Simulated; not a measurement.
# SnTePbSe: distorted cells

The calculation used DFT PBEsol, scalar-relativistic, plane waves, PAW.

Plane waves to 420 eV, a k mesh through Γ of 10×10×8 on the computed 4-atom cell and Gaussian smearing (0.10 eV); no spin polarisation.

Reference cell:

```yaml
crystal:
  lattice:
    - [4.48966, 0.00000, 0.00000]
    - [0.00000, 4.48966, 0.00000]
    - [0.00000, 0.00000, 6.33467]
  atoms:
    - { symbol: Sn, position: [0.50000, 0.50000, 0.50000] }
    - { symbol: Te, position: [0.50000, 0.50000, 0.00000] }
    - { symbol: Pb, position: [0.00000, 0.00000, 0.00000] }
    - { symbol: Se, position: [0.00000, 0.00000, 0.50000] }
```

Each variant moves atoms of this cell by the vectors given, if any (Å), and then applies a symmetric strain (tensor components, Cartesian axes). The reference cell isn't relaxed at this level. Energies are per atom at zero smearing, counted from the lowest variant. Pressure is positive in compression.

1. strain (xx yy zz yz xz xy, %) -3.33 -3.33 5.67 0.00 0.00 0.00
2. strain (xx yy zz yz xz xy, %) -1.49 -1.49 0.01 0.00 0.00 0.00
3. strain (xx yy zz yz xz xy, %) 7.83 7.83 -1.17 0.00 0.00 0.00

```tsv
variant	ΔE (meV/atom)	P (GPa)	gap on mesh (eV)	space group
1	54.6	-1.11	0.05	P4/mmm
2	0.0	-1.33	0.23	P4/mmm
3	176.2	-5.63	0.16	P4/mmm
```

Spin-orbit coupling is left out, which matters for the bands of heavy elements.

Timing: 3 timed runs behind this (PBEsol single point; inputs of 4 atoms) needed 13 to 16 s of wall time each, on one thread (processor not recorded). Launch command: `dft run input.yaml --threads 1 --pin off --max-ram 1331MiB --backend cpu --events-out ev --progress --plain --runs-dir out`. The program was a development build.
